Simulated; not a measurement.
**Swapping elements in the structure of P**

All numbers below come from an electronic-structure code, DFT r2SCAN, scalar-relativistic, plane waves, PAW. Run with 500 eV cutoff, 12×12×8 k-mesh, Gaussian smearing of 0.01 eV, no spin polarisation.

The relaxed crystal:

```xyz
4
Lattice="1.6498 -5.5100 0.0000 1.6498 5.5100 0.0000 0.0000 0.0000 4.5553" Properties=species:S:1:pos:R:3 pbc="T T T"
P     1.6498    4.4583    4.1524
P     1.6498   -1.0516    2.6805
P     1.6498   -4.4583    0.4029
P     1.6498    1.0516    1.8748
```

Each substitution replaces an element on all its sites; cell and atoms are then relaxed within the symmetry of the start. The crystals needn't be the stable forms of their compositions. Lengths are those of the primitive cell. Mesh and smearing follow each crystal's size and gap, and all runs are without spin polarisation.

Spin-orbit coupling is left out, which matters for the bands and energies of heavy elements.

**Question.** Give the relaxed structure after P→Sb.

**Answer.**
```xyz
4
Lattice="2.1310 -6.2552 0.0000 2.1310 6.2552 0.0000 0.0000 0.0000 5.0738" Properties=species:S:1:pos:R:3 pbc="T T T"
Sb    2.1310    4.8547    4.7782
Sb    2.1310   -1.4005    2.8325
Sb    2.1310   -4.8547    0.2956
Sb    2.1310    1.4005    2.2413
```
Symmetry: Cmce, No. 64, orthorhombic system. The conventional cell has a = 4.262 Å, b = 12.510 Å, c = 5.074 Å, α = 90.00°, β = 90.00°, γ = 90.00°. Around Sb (site symmetry m) lie 3 Sb at 2.86 to 2.89 Å.

**Question.** Give the relaxed structure after P→Si.

**Answer.**
```xyz
4
Lattice="1.7219 -3.3905 0.0000 1.7219 3.3905 0.0000 0.0000 0.0000 6.0255" Properties=species:S:1:pos:R:3 pbc="T T T"
Si    1.7219    2.3483    5.4613
Si    1.7219   -1.0422    3.5770
Si    1.7219   -2.3483    0.5643
Si    1.7219    1.0422    2.4485
```
Symmetry: Cmce, No. 64, orthorhombic system. The conventional cell has a = 3.444 Å, b = 6.781 Å, c = 6.026 Å, α = 90.00°, β = 90.00°, γ = 90.00°. Around Si (site symmetry m) lie 5 Si at 2.37 to 2.55 Å.

Timing: 3 of the runs behind this (r2SCAN cell relaxation; inputs of 4 atoms) needed 84 s to 3.4 min of wall time each, on one thread of Intel Xeon 6975P-C (Granite Rapids) or Intel Xeon Platinum 8259CL (Skylake/Cascade Lake). Launch command: `dft run input.yaml --threads 1 --pin off --max-ram 2560MiB --backend cpu --events-out ev --progress --plain --runs-dir out`. The hosts were shared with other jobs. The program was a development build.
